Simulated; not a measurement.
# LaPb2 (P1): convergence with wavefunction cutoff

Aim: find how far wavefunction cutoff must go before the results for LaPb2 settle, at PBE. This setting moves, with any that are tied to it; all else stays.

Program: an electronic-structure code. These are calculated values, not measurements. Logs are shortened: lines on timing, memory, paths and dates and some standing lists are left out, and cuts for length are marked.

**1. The cell of the first run**

The typed cell holds 3 atoms: a = 6.351 Å, b = 6.351 Å, c = 6.351 Å, α = 142.02°, β = 142.02°, γ = 54.79°.

The cell comes from a database or a generator and needn't be the stable form of this composition.

The cell isn't the ideal one: atoms moved at random, drawn with an rms of 0.05 Å.

**2. With wavefunction cutoff 400 eV**

File input.yaml:

```yaml
crystal:
  lattice:
    - [-2.066343, 2.066343, 5.63845]
    - [2.066343, -2.066343, 5.63845]
    - [2.066343, 2.066343, -5.63845]
  atoms:
    - { symbol: Pb, position: [0.689449, 0.674891, -0.000746] }
    - { symbol: Pb, position: [0.321914, 0.322033, 0.014173] }
    - { symbol: La, position: [0.002952, 0.003526, 0.010307] }
hamiltonian:
  xc: pbe
  pseudopotentials: { kind: nc, source: spms }
kpoints:
  mp_grid: { grid: [5, 5, 7] }
scf:
  occupations: { method: cold, width: 0.05 }
output:
  forces: true
  stress: true
  eigenvalues: true
basis:
  ecutwfc: "400 eV"
```

Potentials or basis: SPMS NC.

Launch:

```sh
$ dft run input.yaml --threads 2 --pin off --max-ram 5632MiB --backend cpu --events-out ev --progress --plain --runs-dir out
```

Output:

```text
Warning: basis.ecutwfc = 400 eV is below the records' recommended 489.804952427784 eV, and the density's cutoff is lower with it unless basis.ecutrho_ratio is high enough to keep the records' density cutoff: compare with a run at a higher cutoff
Warning: RAYON_NUM_THREADS=2 ignored (pool sized by the plan → 2); use --threads N
basis.fft_grid_basis auto: the FFT boxes are laid along the combinations [[1, 0, 1], [0, 1, 1], [0, 0, 1]] of the cell's own vectors, 4.133, 4.133 and 6.351 Å long. The dense box has 27×27×45 points. Along the cell's own vectors, as sized, it would have 45×45×45, 2.78 times as many. basis.fft_grid_basis: typed keeps the cell's own vectors: state it where this run's energies or levels are differenced outside the engine with another run's, or held beside a run that keeps those vectors.
Engine: dft, aarch64-unknown-linux-gnu
Pseudopotentials: kind: nc
Pseudopotential: Pb, nc, valence charge 14, recommended cutoff 380.959407443832 eV (normal), Pb.nc.paw
Pseudopotential: La, nc, valence charge 11, recommended cutoff 489.804952427784 eV (normal), La.nc.paw
Functional definition: PBE
  parameter kappa = 0.804
  parameter beta = 0.06672455060314922
  exchange = pbe_x(kappa = kappa, mu = beta*pi^2/3)
  correlation = pbe_c(beta = beta)
Crystal: 3 atoms, lattice volume = 96.300 Å³
Basis set: ecut = 400 eV, 1775 PW (Γ), FFT grids on a1+a3, a2+a3, a3, exchange–correlation on 54×54×90 points (8 copies of the dense FFT grid, shifted against one another)
Bands: 24, of which v1, the nominal top of the filled ones, is band 20 counted from 1 (19 counted from 0)
Symmetry: 1 space group operations
Space group: P1 (ITA 1), of the structure as read, at distance tolerance 4.6e-5 Å
k-points: 88 of 175 (time reversal used)
Non-local potential: Pb, projectors of the file, l = 0: 2, l = 1: 2, l = 2: 2
Non-local potential: La, projectors of the file, l = 0: 2, l = 1: 2, l = 2: 2, l = 3: 2
Initial density: superposition of atomic densities (chi_scale 0.1, normalization cell, long waves kept (reshape's long-wave potential 0.00 eV rms))
[... 10 lines left out ...]
SCF iter   8: F=-4384.589722 eV  HF=-4384.589722 eV  |F-HF|=1.81e-8  |Δ(HF+E_count)|=   6.49e-7  S|Δr|=    0.00e0  Δρ=1.06e-5  dr2=9.77e-8  ethr=2.56e-10  ⟨swp⟩=11.5  Hψ=16318  notcnv=0
SCF 1 converged in 8 iterations: F = -4384.589722 eV  dr2 = 9.77e-8
SCF converged after 8 iterations
Stability not checked: this state was not tested for a lower state beside it, because cold or Methfessel-Paxton smearing, or corrected tetrahedra, fill the levels in a way that the test cannot read (fill_not_monotonic; see scf.lower_state_search)
Free energy (F): -4384.589722 eV
Harris-Foulkes:  -4384.589722 eV  (|F-HF|=1.81e-8)
Internal energy: -4384.590238 eV  (E = F + TS)
E sigma→0 (E₀):  -4384.589894 eV
Entropy (-TS):   0.000516 eV (0.172 meV/atom)
Fermi energy:    12.281813 eV
--- Per-component energies (eV) ---
  E_band       = -65.986858
  E_kinetic    = 1593.057700
  E_local      = -1778.927807  (includes V_loc(G=0)·N_el)
  E_nonlocal   = -468.161639
  E_hartree    = 654.596900
  E_xc         = -1080.649392
  E_vxc        = -721.148790  (∫ρ·V_xc dr)
  E_ewald      = -3304.505999
  E_smearing   = 0.000516  (= −TS)
  E_closure    = -0.000000  (closes the sum)
  Σ components = -4384.589722   (vs F -4384.589722, Δ=0.00e0)
--- Forces (eV/Å), atoms counted from 1 ---
  atom   1  Pb     0.10218277    -0.00588107     0.02854273
  atom   2  Pb    -0.10486637     0.01706367    -0.04773178
  atom   3  La     0.00272618    -0.01124623     0.01920307
  max |Σ_I F_I| component: 6.36e-5 eV/Å
--- Stress (GPa, compression-positive) ---
       -0.487074      -0.245029       0.107956
       -0.245029      -0.424009       0.200558
        0.107956       0.200558       0.889827
  P = ⅓ Tr σ = -0.0071 GPa (-0.071 kbar)
--- Band table (eV; the first three rows and the last of 88) ---
  k-point 0: bands = ["-20.9993", "-4.8266", "-4.6448", "-4.6413", "-4.5945", "-4.5517", "-4.4435", "-4.4382", "-4.3257", "-4.3039", "-4.2426", "-4.2167", "-4.1572", "-4.1525", "1.6593", "6.0613", "9.5855", "11.5972", "11.6032", "12.0671", "13.4358", "13.8821", "13.9598", "13.9618"]
  k-point 1: bands = ["-20.9918", "-4.8253", "-4.7334", "-4.6988", "-4.5256", "-4.4845", "-4.4427", "-4.4292", "-4.3641", "-4.3033", "-4.2573", "-4.2329", "-4.1811", "-4.1528", "2.0470", "5.7203", "9.9765", "10.7835", "11.6638", "12.2943", "13.0925", "13.7641", "14.0751", "14.1848"]
  k-point 2: bands = ["-20.9749", "-4.8188", "-4.7964", "-4.7534", "-4.5740", "-4.4973", "-4.4863", "-4.4035", "-4.3551", "-4.3169", "-4.2797", "-4.2611", "-4.1526", "-4.1170", "3.0709", "5.1904", "9.5580", "9.9309", "11.4113", "12.0069", "12.8720", "13.9824", "14.1028", "14.1140"]
  k-point 87: bands = ["-20.9734", "-4.8405", "-4.8078", "-4.7545", "-4.5654", "-4.4945", "-4.4683", "-4.3869", "-4.3563", "-4.3193", "-4.2762", "-4.2610", "-4.1693", "-4.1299", "3.2453", "5.0208", "9.5867", "10.0052", "11.2848", "11.9607", "12.8816", "13.8487", "14.0632", "14.1323"]
```

Wall time 14 s (2 threads of Arm Neoverse V1, shared host); peak memory 0.39 GiB.

Results:

| Property | Result |
| --- | --- |
| Free energy | -4384.5897 eV |
| Pressure | 0.0 GPa |
| Largest force | 0.116 eV/Å |
| Band gap on the k mesh | none (metal or under the smearing width) |

**3. With wavefunction cutoff 500 eV**

input.yaml, as its differences from that of step 2:

```diff
@@ -21,2 +21,2 @@
 basis:
-  ecutwfc: "400 eV"
+  ecutwfc: "500 eV"
```

Potentials or basis: SPMS NC.

Launch:

```sh
$ dft run input.yaml --threads 2 --pin off --max-ram 5632MiB --backend cpu --events-out ev --progress --plain --runs-dir out
```

Run time: 20 s. Hardware: 2 threads of Arm Neoverse V1, shared host; peak memory 0.38 GiB.

What came out:

| Quantity | Value |
| --- | --- |
| Free energy | -4384.6202 eV |
| Pressure | 0.0 GPa |
| Largest force | 0.118 eV/Å |
| Band gap on the k mesh | none (metal or under the smearing width) |

**4. With wavefunction cutoff 600 eV**

input.yaml, as its differences from that of step 3:

```diff
@@ -21,2 +21,2 @@
 basis:
-  ecutwfc: "500 eV"
+  ecutwfc: "600 eV"
```

Launch:

```sh
$ dft run input.yaml --threads 2 --pin off --max-ram 5632MiB --backend cpu --events-out ev --progress --plain --runs-dir out
```

It took 19 s on 2 threads of Arm Neoverse V1, shared host; peak memory 0.44 GiB.

Results:

| Quantity | Value |
| --- | --- |
| Free energy | -4384.6232 eV |
| Pressure | 0.0 GPa |
| Largest force | 0.119 eV/Å |
| Band gap on the k mesh | none (metal or under the smearing width) |

**5. With wavefunction cutoff 700 eV**

input.yaml, as its differences from that of step 4:

```diff
@@ -21,2 +21,2 @@
 basis:
-  ecutwfc: "600 eV"
+  ecutwfc: "700 eV"
```

Launch:

```sh
$ dft run input.yaml --threads 2 --pin off --max-ram 5632MiB --backend cpu --events-out ev --progress --plain --runs-dir out
```

Run time: 26 s. Hardware: 2 threads of Arm Neoverse V1, shared host; peak memory 0.49 GiB.

What came out:

* Free energy: -4384.6238 eV
* Pressure: 0.0 GPa
* Largest force: 0.119 eV/Å
* Band gap on the k mesh: none (metal or under the smearing width)

**6. With wavefunction cutoff 850 eV**

input.yaml, as its differences from that of step 5:

```diff
@@ -21,2 +21,2 @@
 basis:
-  ecutwfc: "700 eV"
+  ecutwfc: "850 eV"
```

Potentials or basis: SPMS NC.

Launch:

```sh
$ dft run input.yaml --threads 2 --pin off --max-ram 5632MiB --backend cpu --events-out ev --progress --plain --runs-dir out
```

Run time: 34 s. Hardware: 2 threads of Arm Neoverse V1, shared host; peak memory 0.59 GiB.

Results (log left out):

```
Free energy            : -4384.6241 eV
Pressure               : 0.0 GPa
Largest force          : 0.119 eV/Å
Band gap on the k mesh : none (metal or under the smearing width)
```

**7. With wavefunction cutoff 1000 eV**

input.yaml, as its differences from that of step 6:

```diff
@@ -21,2 +21,2 @@
 basis:
-  ecutwfc: "850 eV"
+  ecutwfc: "1000 eV"
```

Launch:

```sh
$ dft run input.yaml --threads 2 --pin off --max-ram 5632MiB --backend cpu --events-out ev --progress --plain --runs-dir out
```

Wall time 45 s (2 threads of Arm Neoverse V1, shared host); peak memory 0.71 GiB.

The run converged. Its results:

| Quantity | Value |
| --- | --- |
| Free energy | -4384.6243 eV |
| Pressure | 0.0 GPa |
| Largest force | 0.119 eV/Å |
| Band gap on the k mesh | none (metal or under the smearing width) |

**8. With wavefunction cutoff 1200 eV**

input.yaml, as its differences from that of step 7:

```diff
@@ -21,2 +21,2 @@
 basis:
-  ecutwfc: "1000 eV"
+  ecutwfc: "1200 eV"
```

Launch:

```sh
$ dft run input.yaml --threads 2 --pin off --max-ram 5632MiB --backend cpu --events-out ev --progress --plain --runs-dir out
```

Wall time 55 s (2 threads of Arm Neoverse V1, shared host); peak memory 0.85 GiB.

The run converged. Its results:

```
Free energy            : -4384.6244 eV
Pressure               : 0.0 GPa
Largest force          : 0.119 eV/Å
Band gap on the k mesh : none (metal or under the smearing width)
```

**9. With wavefunction cutoff 1400 eV**

input.yaml, as its differences from that of step 8:

```diff
@@ -21,2 +21,2 @@
 basis:
-  ecutwfc: "1200 eV"
+  ecutwfc: "1400 eV"
```

Potentials or basis: SPMS NC.

Launch:

```sh
$ dft run input.yaml --threads 2 --pin off --max-ram 5632MiB --backend cpu --events-out ev --progress --plain --runs-dir out
```

It took 68 s on 2 threads of Arm Neoverse V1, shared host; peak memory 1 GiB.

Results (log left out):

- Free energy: -4384.6245 eV
- Pressure: 0.0 GPa
- Largest force: 0.119 eV/Å
- Band gap on the k mesh: none (metal or under the smearing width)

**10. With wavefunction cutoff 1700 eV**

input.yaml, as its differences from that of step 9:

```diff
@@ -21,2 +21,2 @@
 basis:
-  ecutwfc: "1400 eV"
+  ecutwfc: "1700 eV"
```

Launch:

```sh
$ dft run input.yaml --threads 2 --pin off --max-ram 5632MiB --backend cpu --events-out ev --progress --plain --runs-dir out
```

Run time: 96 s. Hardware: 2 threads of Arm Neoverse V1, shared host; peak memory 1.3 GiB.

The run converged. Its results:

- Free energy: -4384.6245 eV
- Pressure: 0.0 GPa
- Largest force: 0.119 eV/Å
- Band gap on the k mesh: none (metal or under the smearing width)

**11. Result**

```
wavefunction cutoff  energy less the tightest run, at zero smearing (meV/atom)  largest force (eV/Å)  SCF cycles  CPU time (s)  peak memory (GiB)
             400 eV                                                      11.57                 0.116           8            28               0.39
             500 eV                                                       1.42                 0.118          10            40               0.38
             600 eV                                                       0.43                 0.119          10            38               0.44
             700 eV                                                       0.23                 0.119          10            52               0.49
             850 eV                                                       0.13                 0.119          10            67               0.59
            1000 eV                                                       0.05                 0.119          10            90               0.71
            1200 eV                                                       0.02                 0.119          10           110               0.85
            1400 eV                                                       0.01                 0.119          10           130                  1
            1700 eV                                                       0.00                 0.119          10           190                1.3
```

Against the tightest run, the energy stays within 1 meV/atom from 600 eV on; the largest force stays within 0.005 eV/Å from 400 eV on. The tightest run that finished is the yardstick and may itself not be fully converged.
